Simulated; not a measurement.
The system is MnSe.

```
CELL_PARAMETERS angstrom
0.00000 2.91000 2.91000
2.91000 0.00000 2.91000
2.91000 2.91000 0.00000
ATOMIC_POSITIONS crystal
Se 0.75000 0.75000 0.75000
Mn 0.00000 0.00000 0.00000
```

Base run:

```yaml
Program: an electronic-structure code
Functional: PBEsol
Potentials_or_basis: built-in PAW
Cutoff: "420 eV (not typed: the program's choice for these potentials)"
k_mesh: 8 × 8 × 8
Occupations: fermi-dirac, width 0.05 eV
Spin: no spin polarisation
```

Its results: band gap on the k mesh none (metal or under the smearing width); pressure -18.2 GPa.

Problem. The run is repeated on the same cell with these changes: spin from no spin polarisation to collinear spin, ferromagnetic start. What comes out?

Solution. Band gap on the k mesh none (metal or under the smearing width); pressure -0.3 GPa; net moment 4.87 μB per cell; site moments Se +0.08; Mn +4.18 μB.

Caveats: semilocal functionals often make such compounds metallic where correlation or magnetic order opens a gap, which also shifts bond lengths; the PAW data sets come from PBE, with cores solved anew for the run's functional, which leaves a small shift of forces and pressure; a cell with one magnetic atom can't hold antiferromagnetic order, which such compounds often take (some runs).

Run times: of two timed runs behind this (PBEsol single point; inputs of 2 atoms), the shorter took 2.9 s of wall time and the longer 7.6 s, on 2 threads of Arm Neoverse N1. Launch command: `dft run input.yaml --threads 2 --pin off --max-ram 5632MiB --backend cpu --events-out ev --progress --plain --runs-dir out`. The hosts were shared with other jobs. The program was a development build.
